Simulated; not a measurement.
SnPt: single point with PBE

SnPt:

```
Pt Sn
1.0
     4.10140    0.00000    0.00000
    -2.05070    3.55192    0.00000
     0.00000    0.00000    5.44050
Pt Sn
2 2
Direct
  0.00000 0.00000 0.50000
  0.00000 0.00000 0.00000
  0.66667 0.33333 0.75000
  0.33333 0.66667 0.25000
```

* Program: an electronic-structure code
* Task: single point
* Functional: PBE
* Potentials or basis: all-electron LAPW, scalar-relativistic
* Cutoff: 283 eV (chosen from the basis error)
* Basis error allowed: 0.001 eV/atom
* k mesh: 8 × 8 × 5
* Occupations: fermi-dirac, width 0.05 eV
* Spin: no spin polarisation

| Quantity | Value |
| --- | --- |
| Pressure | 7.7 GPa |
| Band gap on the k mesh | none (metal or under the smearing width) |

Levels at points of the mesh, in eV from the Fermi level:
```
            k point  band 60  band 61  band 62  band 63  band 64  band 65  band 66  band 67  band 68  band 69
 (0.00, 0.00, 0.00)    -3.32    -2.01    -2.01     1.21     1.76     1.76     3.79     4.80     5.31     5.31
(0.00, -0.50, 0.00)    -2.41    -2.16    -2.04    -1.98    -1.88    -1.52     1.06     2.65     5.19     5.75
```

Wall time 31 s on 2 threads of Arm Neoverse V1, with other jobs on the host, peak memory 0.67 GiB.

Spin-orbit coupling is left out, which matters for the levels of Pt.
